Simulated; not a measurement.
# NiPt: the effect of functional

Crystal: NiPt.

```
CELL_PARAMETERS angstrom
1.36256 0.78668 4.25766
-1.36256 0.78668 4.25766
0.00000 -1.57335 4.25766
ATOMIC_POSITIONS crystal
Pt 0.50000 0.50000 0.50000
Ni 0.00000 0.00000 0.00000
```

The cell comes from a database or a generator and needn't be the stable form of this composition.

The cell isn't the ideal one: volume scaled by 1.02.

Alike in all runs:

```yaml
Program: an electronic-structure code
Task: single point
Potentials_or_basis: built-in PAW
k_mesh: 11 × 11 × 11
Occupations: fermi-dirac, width 0.05 eV
Spin: collinear spin, ferromagnetic start
Starting_moments: "[0.0, 1.0] μB"
```

```tsv
functional	cutoff	pressure (GPa)	moment (μB)
LDA	420 eV (not typed: the program's choice for these potentials)	-17.1	1.01
PBEsol	420 eV (not typed: the program's choice for these potentials)	?	?
r2SCAN	500 eV (not typed: the program's choice for these potentials)	-4.8	1.12
```

**Question.** What does the run with functional PBEsol give?

**Answer.** Pressure -11.3 GPa; moment 1.04 μB.

Caveats: the PAW data sets come from PBE, with cores solved anew for the run's functional, which leaves a small shift of forces and pressure; the magnetic or orbital state may not be the lowest (some runs).

Runs at the PBE level aren't shown here.

Wall times with 2 atoms in the input: PBEsol single point, 12 s; LDA single point, 19 s; r2SCAN single point, 36 s. They ran on one thread of Intel Xeon at 2.3 GHz. Launch command: `dft run input.yaml --threads 1 --pin off --max-ram 3584MiB --backend cpu --events-out ev --progress --plain --runs-dir out`. Each time covers all that its run computed. The hosts were shared, and the program was a development build.
